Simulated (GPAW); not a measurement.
Runs of GPAW 26.7.0 on CaSe. It takes space group F-43m (No. 216, cubic). Conventional cell: a = 6.600 Å, b = 6.600 Å, c = 6.600 Å, α = 90.00°, β = 90.00°, γ = 90.00°. Around Se (site symmetry -43m) lie 4 Ca at 2.86 Å. Ca (site symmetry -43m) has 4 Se at 2.86 Å as nearest neighbours. The cell comes from a database or a generator and needn't be the stable form of this composition.

| task | level | potentials or basis | spin | cell | k mesh | smearing | eigensolver | optimizer | fmax | max steps | convergence | gap on the mesh (eV) | pressure (GPa) |
| --- | --- | --- | --- | --- | --- | --- | --- | --- | --- | --- | --- | --- | --- |
| single point | PBE | GPAW PAW data sets (gpaw-data 1.2.1), pw | off | as given | 7 × 7 × 7 | gaussian 0.05 eV | - | - | - | - | - | 3.14 | 0.0 |
| relaxation of cell and atoms | BLYP+D4 | PAW data sets generated in the run's folder for this functional, pw | off | relaxed | 7 × 7 × 7 | gaussian 0.05 eV | davidson | FIRE | 0.05 eV/Å | 100 | density=1e-05 forces=0.0001 | 3.34 | -0.1 |
| single point | RPBE | the program's PAW data sets (release 1.2.1) made for this functional, pw | off | as given | 7 × 7 × 7 | gaussian 0.05 eV | - | - | - | - | - | 3.40 | (a) |
| single point | PBE | GPAW PAW data sets (gpaw-data 1.2.1), pw | off | as given | 7 × 7 × 7 | gaussian 0.02 eV | - | - | - | - | - | 3.14 | 0.0 |
| density of states | LDA | the program's PAW data sets (release 1.2.1) made for this functional, pw | off | as given | 7 × 7 × 7 | fermi-dirac 0.02 eV | - | - | - | - | - | (b) | -2.5 |
| band structure | PBEsol+D3(BJ) | PAW data sets generated in the run's folder for this functional, pw | SOC, no magnetisation | the cell as VASP's run set it | 5 × 5 × 5 | gaussian 0.1 eV | - | - | - | - | - | 2.90 | -2.4 |

Alike in all rows: cutoff (eV) 600.

Question: Fill in the values left out.

Answer: (a) 1.2; (b) 2.87.

Caveats: an odd mesh through Γ misses points on the zone boundary, where band edges often lie (some runs); the real-space grid changes only in steps as the cell moves (some runs); spin-orbit coupling was added after a scalar SCF, so levels and gaps hold it while energy, forces, pressure and moments don't (some runs); this program's spin-orbit splittings come out too wide for heavy elements (some runs).

A k mesh can miss the band edges, and rows without SOC leave out spin-orbit coupling on Se.

Time and hardware: 6 timed runs behind this (inputs of 2 atoms) needed 13 to 91 s of wall time each (median 29 s), on one thread of Arm Neoverse V2. Of these: PBE single point (2 runs), 13 s each; RPBE single point, 14 s; PBEsol+D3(BJ) band structure, 70 s; BLYP+D4 cell relaxation, 91 s. This isn't a like-for-like benchmark. The hosts were shared with other jobs.
